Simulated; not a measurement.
# CdTe (P6_3mc): further runs

Runs on CdTe. Level: PBEsol. Tasks: band structure.

Program: an electronic-structure code. These are calculated values, not measurements. Logs are shortened: lines on timing, memory, paths and dates and some standing lists are left out, and cuts for length are marked.

## 1. The crystal as given

Symmetry: P6_3mc, No. 186, hexagonal system. Conventional cell: a = 4.633 Å, b = 4.633 Å, c = 7.602 Å, α = 90.00°, β = 90.00°, γ = 120.00°. Around Te (site symmetry 3m) lie 4 Cd at 2.84 to 2.85 Å. Around Cd (site symmetry 3m) lie 4 Te at 2.84 to 2.85 Å.

Measurements of this composition are mostly on another form, of space group No. 216.

## 2. Band structure, PBEsol

Contents of input.yaml:

```yaml
crystal:
  lattice:
    - [4.6332671542, 0.0, 0.0]
    - [-2.3166335771, 4.012527058, 0.0]
    - [0.0, 0.0, 7.60243218]
  atoms:
    - { symbol: Te, position: [0.6666666667, 0.3333333333, 0.87463544] }
    - { symbol: Te, position: [0.3333333333, 0.6666666667, 0.37463544] }
    - { symbol: Cd, position: [0.6666666667, 0.3333333333, 0.50036456] }
    - { symbol: Cd, position: [0.3333333333, 0.6666666667, 0.00036456] }
kpoints:
  mp_grid: { grid: [5, 5, 3] }
  band_path:
    path:
      - [0.0, 0.0, 0.0]
      - [0.5, 0.0, 0.0]
      - [0.3333333333, 0.3333333333, 0.0]
      - [0.0, 0.0, 0.0]
      - [0.0, 0.0, 0.5]
      - [0.5, 0.0, 0.5]
      - [0.3333333333, 0.3333333333, 0.5]
      - [0.0, 0.0, 0.5]
    npoints: 6
scf:
  occupations: { method: fermi_dirac, width: 0.05 }
hamiltonian:
  xc: pbesol
  pseudopotentials: { kind: all_electron, lapw: { basis_error: 0.002 } }
output:
  forces: true
  stress: true
  eigenvalues: true
```

Potentials or basis: all-electron LAPW, scalar-relativistic.

Launch:

```console
$ dft run input.yaml --threads 2 --pin off --max-ram 8192MiB --backend cpu --events-out ev --progress --plain --runs-dir out
```

What it wrote:

```text
Warning: RAYON_NUM_THREADS=2 ignored (pool sized by the plan → 2); use --threads N
LAPW: plane waves up to 7.712 Å⁻¹, error target 2.0e-3 eV per atom; small_component_spin mean_spin; Cd in spheres of 1.434 Å, 20 of its electrons in bands, Dirac shells []; Te in spheres of 1.406 Å, 24 of its electrons in bands, Dirac shells [] (how accurate: hamiltonian.pseudopotentials.lapw.basis_error, Limitations)
Engine: dft, aarch64-unknown-linux-gnu
Pseudopotentials: kind: all_electron
Pseudopotential: Te, LAPW, valence charge 24, lapw/all_electron/scalar/gaussian/Te, Koelling and Harmon's equation, gaussian nucleus
Pseudopotential: Cd, LAPW, valence charge 20, lapw/all_electron/scalar/gaussian/Cd, Koelling and Harmon's equation, gaussian nucleus
Functional definition: PBEsol
  exchange = pbesol_x
  correlation = pbesol_c
Crystal: 4 atoms, lattice volume = 141.338 Å³
Basis set: ecut = 226.60855475815347 eV, 1099 PW (Γ), exchange–correlation at level 2
Bands: 53, of which v1, the nominal top of the filled ones, is band 44 counted from 1 (43 counted from 0)
Symmetry: 12 space group operations
Space group: P63mc (ITA 186), of the structure as read, at distance tolerance 5.2e-5 Å
k-points: 10 of 75 (time reversal used)
Non-local potential: Te, projectors of the file, none
Non-local potential: Cd, projectors of the file, none
Initial density: superposition of atomic densities (chi_scale 0.1, normalization cell, long waves kept (reshape's long-wave potential 0.00 eV rms))
Initial wavefunctions: plane waves of lowest kinetic energy (no species holds an atomic orbital)
Functional: x = pbesol(κ = 0.804, μ = 0.12345679012345678), c = pbesol(β = 0.046)
iter 1 solved again at ethr=1.24e-3 eV; its pass at ethr=1.00e-1 eV (dr2=1.09e0 eV) is discarded
SCF iter   1: F=—  HF=-673943.991091 eV  |F-HF|=—  |Δ(HF+E_count)|=         —  Δρ=1.93e-2  dr2=1.09e0  ethr=1.24e-3  ⟨swp⟩=2.0  Hψ=3394  notcnv=0
preconditioner: auto → Resta (q_TF=auto, 2.521 Å⁻¹)  ε∞=3.9  [insulator: Δε(μ)=0.930 eV  Ē_g=11.043 eV  σ=0.050 eV  W_gap=1.00  n_scr=36 (ndim 8)  ℏωp=18.7 eV  f_vac=0.226  D(μ)=0.00/eV (n_scr^D=0)  ε∞_Penn≈3.9]
SCF iter   2: F=—  HF=-673943.569300 eV  |F-HF|=—  |Δ(HF+E_count)|=   4.22e-1  Δρ=9.28e-3  dr2=2.18e-1  ethr=1.24e-3  ⟨swp⟩=2.0  Hψ=1630  notcnv=0
SCF iter   3: F=—  HF=-673943.522877 eV  |F-HF|=—  |Δ(HF+E_count)|=   4.64e-2  Δρ=5.13e-3  dr2=6.98e-2  ethr=2.48e-4  ⟨swp⟩=2.0  Hψ=1541  notcnv=0
iter 4 solved again at ethr=4.57e-6 eV; its pass at ethr=7.93e-5 eV (dr2=4.03e-3 eV) is discarded
SCF iter   4: F=—  HF=-673943.506520 eV  |F-HF|=—  |Δ(HF+E_count)|=   1.64e-2  Δρ=1.41e-3  dr2=4.02e-3  ethr=4.57e-6  ⟨swp⟩=2.0  Hψ=2689  notcnv=0
SCF iter   5: F=—  HF=-673943.507703 eV  |F-HF|=—  |Δ(HF+E_count)|=   1.18e-3  Δρ=2.54e-4  dr2=1.33e-4  ethr=4.57e-6  ⟨swp⟩=2.1  Hψ=1543  notcnv=0
SCF iter   6: F=—  HF=-673943.507897 eV  |F-HF|=—  |Δ(HF+E_count)|=   1.94e-4  Δρ=1.12e-4  dr2=3.89e-5  ethr=1.51e-7  ⟨swp⟩=3.0  Hψ=1589  notcnv=0
SCF iter   7: F=—  HF=-673943.507945 eV  |F-HF|=—  |Δ(HF+E_count)|=   4.86e-5  Δρ=5.16e-5  dr2=8.04e-6  ethr=4.42e-8  ⟨swp⟩=3.0  Hψ=1597  notcnv=0
SCF iter   8: F=—  HF=-673943.507972 eV  |F-HF|=—  |Δ(HF+E_count)|=   2.63e-5  Δρ=1.45e-5  dr2=7.67e-7  ethr=9.13e-9  ⟨swp⟩=3.1  Hψ=1634  notcnv=0
SCF iter   9: F=-673943.507973 eV  HF=-673943.507973 eV  |F-HF|=1.65e-8  |Δ(HF+E_count)|=   1.26e-6  Δρ=3.67e-6  dr2=3.84e-8  ethr=8.71e-10  ⟨swp⟩=3.1  Hψ=1636  notcnv=0
SCF 1 converged in 9 iterations: F = -673943.507973 eV  dr2 = 3.84e-8
NSCF: frozen V_eff on 43 k-points
SCF converged after 9 iterations
Free energy (F): -673943.507973 eV
Harris-Foulkes:  -673943.507973 eV  (|F-HF|=1.65e-8)
Internal energy: -673943.507890 eV  (E = F + TS)
E sigma→0 (E₀):  -673943.507931 eV
Entropy (-TS):   -0.000083 eV (-0.021 meV/atom)
Fermi energy:    8.452049 eV
--- Per-component energies (eV) ---
  E_band       = -3327.302656
  E_kinetic    = 709091.682606
  E_xc         = -17699.274468
  E_electrostatic = -1365335.916028  (all electrons and nuclei)
  E_smearing   = -0.000083  (= −TS)
  E_closure    = 0.000000  (closes the sum)
  E_atoms      = -673932.607226  (free atoms, spherical and without spin; not in F)
  Σ components = -673943.507973   (vs F -673943.507973, Δ=0.00e0)
  Basis errors (estimates in eV, not in F): energy 8.3e-4 per atom: plane waves 7.8e-4 (4.6e-4 summed), levels above the bands 2.1e-64, relativity 5.5e-9, radial functions 5.0e-5, core shells 2.0e-7; eigenvalues (radial functions only) 1.7e-6; not estimated: angular momenta, meshes, grids; target (lapw.basis_error) 2.0e-3; muffin-tin radii Cd 1.434 Å, Te 1.406 Å
--- Forces (eV/Å), atoms counted from 1 ---
  atom   1  Te     0.00000000    -0.00000000     0.00094408
  atom   2  Te    -0.00000000     0.00000000     0.00094408
  atom   3  Cd     0.00000000    -0.00000000    -0.00095029
  atom   4  Cd     0.00000000     0.00000000    -0.00095029
  max |Σ_I F_I| component: 1.24e-5 eV/Å
--- Stress (GPa, compression-positive) ---
       -1.186265       0.000000      -0.000000
        0.000000      -1.186265       0.000000
       -0.000000       0.000000      -1.294064
  P = ⅓ Tr σ = -1.2222 GPa (-12.222 kbar)
--- Band table (eV; the first three rows and the last of 10) ---
  k-point 0: bands = ["-150.2182", "-150.2182", "-100.3232", "-100.3232", "-100.3193", "-100.3193", "-100.3193", "-100.3193", "-93.7867", "-93.7867", "-54.8808", "-54.8807", "-54.8805", "-54.8805", "-54.8805", "-54.8805", "-27.7672", "-27.7671", "-27.7644", "-27.7644", "-27.7643", "-27.7643", "-27.7577", "-27.7577", "-27.7574", "-27.7574", "-2.8873", "-2.5142", "-0.0121", "-0.0058", "-0.0058", "0.0371", "0.0371", "0.2078", "0.2078", "0.2373", "0.2373", "0.5393", "3.8588", "7.3896", "7.3896", "8.0671", "8.1393", "8.1393", "8.7224", "9.6752", "12.6535", "12.6535", "12.8619", "13.8022", "13.8022", "15.2872", "15.5152"]
  k-point 1: bands = ["-150.2182", "-150.2182", "-100.3232", "-100.3232", "-100.3193", "-100.3193", "-100.3193", "-100.3193", "-93.7867", "-93.7867", "-54.8807", "-54.8807", "-54.8805", "-54.8805", "-54.8805", "-54.8805", "-27.7672", "-27.7671", "-27.7644", "-27.7644", "-27.7643", "-27.7643", "-27.7576", "-27.7576", "-27.7575", "-27.7575", "-2.7919", "-2.6042", "0.0032", "0.0032", "0.0246", "0.0246", "0.0600", "0.2166", "0.2166", "0.2314", "0.2314", "0.3125", "4.6430", "6.3650", "7.5589", "7.5589", "7.9313", "7.9313", "9.8777", "9.9528", "12.6707", "12.8535", "12.8535", "13.3971", "13.3971", "14.1814", "15.6909"]
  k-point 2: bands = ["-150.2182", "-150.2182", "-100.3232", "-100.3232", "-100.3193", "-100.3193", "-100.3193", "-100.3193", "-93.7867", "-93.7867", "-54.8808", "-54.8807", "-54.8805", "-54.8805", "-54.8805", "-54.8805", "-27.7671", "-27.7671", "-27.7645", "-27.7644", "-27.7644", "-27.7642", "-27.7577", "-27.7576", "-27.7574", "-27.7573", "-2.7703", "-2.4647", "0.0102", "0.0166", "0.0649", "0.0682", "0.0880", "0.1965", "0.2089", "0.2235", "0.2417", "0.6099", "4.0183", "6.0626", "6.3755", "6.9762", "7.7628", "7.8699", "10.1326", "10.7096", "12.3180", "12.9952", "13.0916", "13.9472", "14.4018", "14.7174", "15.0520"]
  k-point 9: bands = ["-150.2182", "-150.2182", "-100.3232", "-100.3232", "-100.3193", "-100.3193", "-100.3193", "-100.3193", "-93.7867", "-93.7867", "-54.8807", "-54.8807", "-54.8805", "-54.8805", "-54.8805", "-54.8805", "-27.7669", "-27.7669", "-27.7645", "-27.7645", "-27.7643", "-27.7642", "-27.7575", "-27.7575", "-27.7574", "-27.7573", "-2.4540", "-2.4184", "0.0616", "0.0705", "0.0932", "0.1079", "0.1903", "0.2014", "0.2205", "0.2297", "0.6124", "0.6747", "3.9536", "4.1347", "5.7780", "6.3630", "6.6069", "7.0240", "10.8182", "11.3140", "12.5516", "12.6172", "13.2293", "14.5319", "15.1030", "15.5229", "16.4759"]
```

Run time: 31 s. Hardware: 2 threads of Arm Neoverse V1, shared host; peak memory 0.39 GiB.

What came out:

* Free energy: -673943.5080 eV
* Pressure: -1.2 GPa
* Band gap on the k mesh: 0.58 eV, direct
* Band gap along the path: 0.58 eV, direct

Levels at the corners of the path, in eV from the valence-band top:
```csv
point,band 40,band 41,band 42,band 43,band 44,band 45,band 46,band 47,band 48,band 49
Γ,-0.75,-0.75,-0.07,0.00,0.00,0.58,1.54,4.51,4.51,4.72
M,-3.67,-2.58,-1.76,-1.36,-0.74,2.40,2.55,4.03,5.15,5.42
K,-3.87,-2.88,-1.86,-1.86,-1.68,3.33,4.00,4.00,6.28,6.28
Γ,-0.75,-0.75,-0.07,0.00,0.00,0.58,1.54,4.51,4.51,4.72
A,-2.70,-0.40,-0.40,-0.40,-0.40,1.90,1.90,4.96,4.96,4.96
L,-4.20,-1.36,-1.36,-1.30,-1.30,2.17,2.17,3.77,3.77,6.62
H,-4.14,-2.36,-2.36,-1.11,-1.11,2.80,2.80,4.96,4.96,5.49
A,-2.70,-0.40,-0.40,-0.40,-0.40,1.90,1.90,4.96,4.96,4.96
```

Caveat: spin-orbit coupling is left out, which moves the levels of the heavy elements.

## 3. Band structure, PBEsol, spin-orbit coupling, no magnetisation

Edit input.yaml of step 2 so:

```diff
@@ -28,2 +28,5 @@
   pseudopotentials: { kind: all_electron, lapw: { basis_error: 0.002 } }
+magnetization:
+  noncollinear: true
+  spin_orbit: true
 output:
```

Potentials or basis: all-electron LAPW, relativistic spinors.

Launch:

```console
$ dft run input.yaml --threads 2 --pin off --max-ram 8192MiB --backend cpu --events-out ev --progress --plain --runs-dir out
```

Run time: 2.9 min. Hardware: 2 threads of Arm Neoverse V1, shared host; peak memory 0.81 GiB.

It converged, with:

```yaml
Free_energy: -674145.6258 eV
Pressure: -1.2 GPa
Band_gap_on_the_k_mesh: 0.31 eV, direct
Band_gap_along_the_path: 0.31 eV, direct
```

Stress tensor (GPa, compression positive):
```
-1.17  0.00  0.00
 0.00 -1.17  0.00
 0.00  0.00 -1.26
```

Levels at the corners of the path, in eV from the valence-band top:
```
point  band 85  band 86  band 87  band 88  band 89  band 90  band 91  band 92
    Γ    -0.05    -0.05     0.00     0.00     0.31     0.31     1.26     1.26
    M    -1.70    -1.70    -0.96    -0.96     2.09     2.09     2.30     2.30
    K    -2.21    -2.04    -1.83    -1.83     3.05     3.05     3.33     3.81
    Γ    -0.05    -0.05     0.00     0.00     0.31     0.31     1.26     1.26
    A    -0.42    -0.42    -0.42    -0.42     1.62     1.62     1.62     1.62
    L    -1.42    -1.42    -1.42    -1.42     1.90     1.90     1.90     1.90
    H    -1.46    -1.46    -1.31    -1.31     2.46     2.46     2.57     2.57
    A    -0.42    -0.42    -0.42    -0.42     1.62     1.62     1.62     1.62
```

PBEsol gaps usually lie below the measured ones, often by a third to a half.
